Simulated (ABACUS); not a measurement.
Write the native input for ABACUS 3.10.1 that does the following.

```
Task                                          : single point
Functional                                    : PBE
Potentials or basis                           : GBRV ultrasoft 1.5 PBE
Cutoff                                        : 544 eV
Density cutoff                                : 4354 eV
Basis                                         : plane waves
k mesh                                        : 6 × 6 × 4
Occupations                                   : fermi-dirac, width 0.05 eV
Spin                                          : no spin polarisation
Radial cutoff of the potentials (pseudo_rcut) : 10 bohr
SCF threshold on the density                  : 1e-08
Max SCF steps                                 : 100
Eigensolver                                   : dav
Mixing                                        : broyden
Mixing share                                  : 0.7
Symmetry key                                  : 1
Bands                                         : 36
```

SnPt:

```xyz
4
Lattice="4.1014 0.0000 0.0000 -2.0507 3.5519 0.0000 0.0000 0.0000 5.4405" Properties=species:S:1:pos:R:3 pbc="T T T"
Pt    0.0000    0.0000    2.7203
Pt    0.0000    0.0000    0.0000
Sn    2.0507    1.1840    4.0804
Sn    0.0000    2.3679    1.3601
```

The input as run:

INPUT

```
INPUT_PARAMETERS
suffix              SnPt
calculation         scf
basis_type          pw
pseudo_dir          ./
symmetry            1
dft_functional      pbe
ecutwfc             40
pseudo_rcut         10
nspin               1
nbands              36
ks_solver           dav
smearing_method     fd
smearing_sigma      0.00367493
scf_thr             1e-08
scf_nmax            100
mixing_type         broyden
mixing_beta         0.7
cal_force           1
cal_stress          1
ecutrho             320
kpar                4
```

STRU

```
ATOMIC_SPECIES
Pt 195.0840 pt_pbe_v1.4.uspp.F.UPF
Sn 118.7100 sn_pbe_v1.4.uspp.F.UPF

LATTICE_CONSTANT
1.8897261246

LATTICE_VECTORS
4.1014000000 0.0000000000 0.0000000000
-2.0507000000 3.5519165911 0.0000000000
0.0000000000 0.0000000000 5.4405000000

ATOMIC_POSITIONS
Direct

Pt
0.0
2
0.0000000000 0.0000000000 0.5000000000 1 1 1
0.0000000000 0.0000000000 0.0000000000 1 1 1

Sn
0.0
2
0.6666666667 0.3333333333 0.7500000000 1 1 1
0.3333333333 0.6666666667 0.2500000000 1 1 1
```

KPT

```
K_POINTS
0
Gamma
6 6 4 0 0 0
```

Potentials or basis: GBRV ultrasoft 1.5 PBE, plane waves.

The run is started by

```sh
$ OMP_NUM_THREADS=1 mpirun -np 4 abacus > log
```

It gave:

```json
{
  "Pressure": "7.0 GPa",
  "Band gap on the k mesh": "none (metal or under the smearing width)"
}
```

Caveat: there are fewer bands than atomic start orbitals, so a level may be missed at k points of high symmetry.

Wall time 92 s on 4 MPI ranks on Intel(R) Xeon(R) Platinum 8259CL CPU @ 2.50GHz (Skylake/Cascade Lake) (shared host), peak memory 1 GiB a rank.
